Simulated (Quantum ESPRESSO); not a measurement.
Ti2C:

```
Ti C
1.0
     1.54070    0.88952    4.81377
    -1.54070    0.88952    4.81377
     0.00000   -1.77905    4.81377
Ti C
2 1
Direct
  0.75450 0.75450 0.75450
  0.24550 0.24550 0.24550
  0.50000 0.50000 0.50000
```

The cell comes from a database or a generator and needn't be the stable form of this composition.

* Program: Quantum ESPRESSO 7.5
* Task: single point
* Functional: PBE
* Potentials or basis: SSSP 1.3 efficiency PBE
* Cutoff: 748 eV
* Density cutoff: 5987 eV
* k mesh: 10 × 10 × 10
* Occupations: fermi-dirac, width 0.05 eV
* Spin: no spin polarisation

On this cell: pressure 0.6 GPa; largest force 0.025 eV/Å; band gap on the k mesh none (metal or under the smearing width).

The same run follows on a disturbed copy (atoms moved at random, drawn with an rms of 0.05 Å):

```
CELL_PARAMETERS angstrom
1.54070 0.88952 4.81377
-1.54070 0.88952 4.81377
0.00000 -1.77905 4.81377
ATOMIC_POSITIONS crystal
Ti 0.75055 0.74641 0.76767
Ti 0.26102 0.24911 0.22801
C 0.50743 0.50299 0.49578
```

What does the disturbed cell give?

The energy (extrapolated to zero smearing) moves by +8.3 meV/atom; pressure 0.8 GPa; largest force 0.585 eV/Å; band gap on the k mesh none (metal or under the smearing width).

Forces on the atoms (eV/Å):
```
Ti   0.028  0.577  0.093
Ti  -0.114 -0.442  0.162
C    0.087 -0.135 -0.255
```

Stress tensor (GPa, compression positive):
```
-0.78 -0.19 -0.53
-0.19  1.96 -3.64
-0.53 -3.64  1.09
```

Of two timed runs behind this (PBE single point; inputs of 3 atoms), the shorter took 3.3 min of wall time and the longer 15 min, on one thread of Arm Neoverse V1. Launch command: `OMP_NUM_THREADS=1 pw.x -in pw.in > pw.out`. The hosts were shared with other jobs, which can slow a run.
